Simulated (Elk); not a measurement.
# CoO: equation of state with PBE

Crystal: CoO.

```
Co O
1.0
    -1.50800    1.50800    2.10725
     1.50800   -1.50800    2.10725
     1.50800    1.50800   -2.10725
Co O
1 1
Direct
  0.00000 0.00000 0.00000
  0.50000 0.50000 0.00000
```

```json
{
  "Program": "Elk 11.2.3 (patched build)",
  "Task": "equation of state",
  "Functional": "PBE",
  "Potentials or basis": "APW+lo converged",
  "rgkmax": "10",
  "k mesh": "12 × 12 × 12",
  "Occupations": "fermi-dirac, width 0.05 eV",
  "Spin": "collinear spin, ferromagnetic start",
  "Seed fields in the spheres": "[2.0, 0.0] a.u."
}
```

| Item | Value |
| --- | --- |
| Equilibrium volume | 9.57 Å³/atom (rough: see the caveat) |
| Bulk modulus at fixed shape and positions | 166 GPa (rough) |

Energy against volume, from the lowest point:
```tsv
volume (Å³/atom)	energy (meV/atom)
9.009	18.01
9.201	7.90
9.392	1.83
9.584	0.00
9.776	2.24
9.967	8.26
10.159	17.70
```

All runs of the series together: 29 min on 4 threads of Arm Neoverse V2 (shared host).

Caveat: no other magnetic states were tried; the fit is doubtful: noisy points or a state that changes with volume; the cell was scaled at fixed shape and fractional positions, which overstates the stiffness of a crystal with free parameters, most of all of layers and chains.
